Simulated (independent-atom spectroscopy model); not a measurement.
Line intensities are computed for a thin foil, without absorption or detector efficiency. Only a fixed set of main lines is modelled (Kα, Kβ; from Sc Lℓ, Lη, Lα, Lβ1-4,6,15, Lγ1-3; from Gd Mα and Mβ, which are rough), and Siegbahn partners within 80 eV are merged at their weighted mean. Lines under 0.5 % are left out. Conditions: 200 keV beam, spectrum up to 20 keV.

Question: Which composition gives this spectrum?

```
energy (keV)  relative intensity
       0.811                 5.0
       0.831                 1.2
       0.929                80.3
       0.949                20.6
       1.022                 4.1
       2.307               100.0
       2.464                 6.2
       3.188                 1.1
       3.604                28.6
       3.844                12.5
       3.915                 4.8
       4.101                 3.6
       4.349                 1.6
       4.600                0.97
       8.041                76.7
       8.905                10.3
```

In this model the signal per atom, relative to the largest, is 0.936 for the peak at 0.929, 0.875 for the peak at 2.307, 1.00 for the peak at 3.604.

A. CuSbS₂
B. Cu₂Sb₂S₃
C. Cu₂Sb₃S₃
D. Cu₃SbS₄

Answer: D. Assignments: 0.811 Cu Lℓ, 0.831 Cu Lη, 0.929 Cu Lα1,2, 0.949 Cu Lβ1, 1.022 Cu Lβ3,4, 2.307 S Kα1,2, 2.464 S Kβ1,3, 3.188 Sb Lℓ, 3.604 Sb Lα1,2, 3.844 Sb Lβ1, 3.915 Sb Lβ3,4, 4.101 Sb Lβ2,15, 4.349 Sb Lγ1, 4.600 Sb Lγ2,3, 8.041 Cu Kα1,2, 8.905 Cu Kβ1,3. Intensity over signal per atom gives Cu 80.3/0.936 ≈ 86, S 100.0/0.875 ≈ 110, Sb 28.6/1.00 ≈ 29, in the ratio 3 : 4 : 1.
